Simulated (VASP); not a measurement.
**MgTe: band structure with AM05**

The system is MgTe.

```
Te Mg
1.0
     4.52000    0.00000    0.00000
    -2.26000    3.91443    0.00000
     0.00000    0.00000    7.33000
Te Mg
2 2
Direct
  0.66667 0.33333 0.88500
  0.33333 0.66667 0.38500
  0.66667 0.33333 0.50000
  0.33333 0.66667 0.00000
```

| Item | Value |
| --- | --- |
| Program | VASP 6.6.1 |
| Task | band structure |
| Functional | AM05 |
| Potentials or basis | VASP PAW PBE potentials, release 64 (Te, Mg) |
| Cutoff | 520 eV |
| k mesh | 7 × 7 × 4 |
| Occupations | fermi-dirac, width 0.05 eV |
| Spin | no spin polarisation |
| Further INCAR settings | ALGO = Normal; EDIFF = 1e-06 |

```json
{
 "Pressure": "1.6 GPa",
 "Largest force": "0.226 eV/Å",
 "Band gap on the k mesh": "2.55 eV, direct",
 "Band gap along the path": "2.55 eV, direct"
}
```

Forces in eV/Å, atoms in the order of the input:
```
Te   0.000  0.000 -0.226
Te   0.000  0.000 -0.226
Mg   0.000  0.000  0.226
Mg   0.000  0.000  0.226
```

Stress tensor (GPa, compression positive):
```
2.09 0.00 0.00
0.00 2.09 0.00
0.00 0.00 0.71
```

Levels at the corners of the path, in eV from the valence-band top:
```tsv
point	band 4	band 5	band 6	band 7	band 8	band 9	band 10	band 11	band 12
Γ	-0.66	-0.66	-0.15	-0.15	0.00	2.55	2.90	5.19	5.19
M	-2.84	-2.10	-1.43	-1.08	-0.61	3.03	3.82	4.29	5.49
M	-2.84	-2.10	-1.43	-1.08	-0.61	3.03	3.82	4.29	5.49
K	-2.77	-2.60	-1.58	-1.52	-1.52	3.47	5.81	5.81	6.09
K	-2.77	-2.60	-1.58	-1.52	-1.52	3.47	5.81	5.81	6.09
Γ	-0.66	-0.66	-0.15	-0.15	0.00	2.55	2.90	5.19	5.19
Γ	-0.66	-0.66	-0.15	-0.15	0.00	2.55	2.90	5.19	5.19
A	-2.10	-0.42	-0.42	-0.42	-0.42	3.44	3.44	5.44	5.44
A	-2.10	-0.42	-0.42	-0.42	-0.42	3.44	3.44	5.44	5.44
L	-3.40	-1.07	-1.07	-0.98	-0.98	3.18	3.18	4.14	4.14
L	-3.40	-1.07	-1.07	-0.98	-0.98	3.18	3.18	4.14	4.14
H	-3.17	-2.17	-2.17	-0.70	-0.70	3.85	3.85	5.13	5.13
H	-3.17	-2.17	-2.17	-0.70	-0.70	3.85	3.85	5.13	5.13
A	-2.10	-0.42	-0.42	-0.42	-0.42	3.44	3.44	5.44	5.44
L	-3.40	-1.07	-1.07	-0.98	-0.98	3.18	3.18	4.14	4.14
M	-2.84	-2.10	-1.43	-1.08	-0.61	3.03	3.82	4.29	5.49
K	-2.77	-2.60	-1.58	-1.52	-1.52	3.47	5.81	5.81	6.09
H	-3.17	-2.17	-2.17	-0.70	-0.70	3.85	3.85	5.13	5.13
```

Wall time 2.8 min on 1 thread of Intel(R) Xeon(R) Platinum 8175M CPU @ 2.50GHz (Skylake/Cascade Lake) (shared host), peak memory 0.26 GiB.

Caveat: the PAW data sets were made with another functional, which shifts forces and pressure a little; spin-orbit coupling is left out, which moves the levels of the heavy elements.
